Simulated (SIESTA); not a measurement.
TeO2 under changes of volume

One of the cells (14.618 Å³/atom); the others are scaled copies at fixed shape and fractional positions:

```xyz
12
Lattice="4.7960 0.0000 0.0000 0.0000 4.7960 0.0000 0.0000 0.0000 7.6260" Properties=species:S:1:pos:R:3 pbc="T T T"
Te    2.4939    2.3021    5.7195
Te    4.7001    4.7001    3.8130
Te    2.3021    2.4939    1.9065
Te    0.0959    0.0959    0.0000
O     1.2853    0.6810    6.2381
O     1.7170    3.6833    0.5186
O     3.5107    4.1150    2.4251
O     3.0790    1.1127    4.3316
O     3.6833    1.7170    7.1074
O     4.1150    3.5107    5.2009
O     1.1127    3.0790    3.2944
O     0.6810    1.2853    1.3879
```

- Program: SIESTA 5.4.2
- Functional: LDA
- Potentials or basis: PseudoDojo 0.4 standard (LDA files)
- Basis: DZP (energy shift 0.003 Ry; two zetas on semicore shells)
- Grid cutoff: 800 Ry
- Energy shift: 0.003 Ry
- k mesh: 4 × 4 × 3
- Occupations: fermi-dirac, width 0.05 eV
- Spin: no spin polarisation

```csv
volume (Å³/atom),energy over the lowest point (meV/atom),pressure (GPa),gap on the mesh (eV),largest force (eV/Å)
13.740,?,?,?,?
14.033,31.63,11.0,2.77,2.023
14.325,14.93,7.4,2.68,1.492
14.618,4.60,4.0,2.60,1.194
14.910,0.00,1.1,2.51,1.094
15.202,0.55,-1.6,2.43,1.017
15.495,5.72,-4.0,2.34,0.960
```

Q: What does the run at 13.740 Å³/atom give?

A: Energy over the lowest point 55.43 meV/atom; pressure 15.1 GPa; gap on the mesh 2.86 eV; largest force 2.592 eV/Å.

Worked out: A Birch-Murnaghan fit of order 3 (a polynomial in V^(-2/3)) to the other rows has its minimum at 15.02 Å³/atom with B0 = V·E''(V) = 139 GPa and B' = 4.6 at fixed shape and positions, which overstates the stiffness. It gives 55.53 meV/atom at 13.740 Å³/atom, against the run's 55.43, and -dE/dV = 15.2 GPa, against 15.1. A straight line through the other rows of the gap, of slope -4.31 eV per unit of ln V, extrapolates to 2.86 eV, against the run's 2.86.

Energies are extrapolated to zero smearing.

Caveats: spin-orbit coupling is left out, which moves the levels of the heavy elements; an odd mesh through Γ misses points on the zone boundary, where band edges often lie; the basis of atomic orbitals isn't converged, which shifts pressures, moduli and gaps; forces of over 1 eV/Å show positions far from the minimum, so gaps and moduli don't describe the material at rest (some runs).

Time and hardware: 7 timed runs behind this (LDA single point; inputs of 12 atoms) took 1.8 to 2.3 min of wall time each (median 2.2 min), on one thread of Arm Neoverse V1. Launch command of the longest: `siesta < TeO2.fdf > TeO2.out 2>&1`. The hosts were shared, so the times are rough.
